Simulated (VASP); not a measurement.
AlAs, 2 atoms in the cell. It takes space group F-43m (No. 216, cubic). The conventional cell has a = 5.661 Å, b = 5.661 Å, c = 5.661 Å, α = 90.00°, β = 90.00°, γ = 90.00°. Around As (site symmetry -43m) lie 4 Al at 2.45 Å. Al (site symmetry -43m) is surrounded by 4 As at 2.45 Å. 

* Program: VASP 6.6.1
* Task: atomic charges
* Functional: LDA
* Potentials or basis: VASP PAW LDA potentials, release 64 (As, Al)
* Cutoff: 520 eV
* k mesh: 8 × 8 × 8
* Occupations: gaussian, width 0.02 eV
* Spin: no spin polarisation
* Further INCAR settings: ALGO = Fast; EDIFF = 1e-06

Potentials or basis: VASP PAW LDA potentials, release 64 (As, Al).

Launch:

```sh
$ cat potpaw_LDA.64/As/POTCAR potpaw_LDA.64/Al/POTCAR > POTCAR
$ mpirun -np 1 vasp_std > vasp.out
```

Hardware: 1 thread of Intel(R) Xeon(R) 6975P-C (Granite Rapids), with other jobs on the host.

How long does it take, and how much memory?

Run time: 5.4 s on 1 thread of Intel(R) Xeon(R) 6975P-C (Granite Rapids) (shared host), peak memory 0.14 GiB. Counts: scf iterations 14, k points 29.
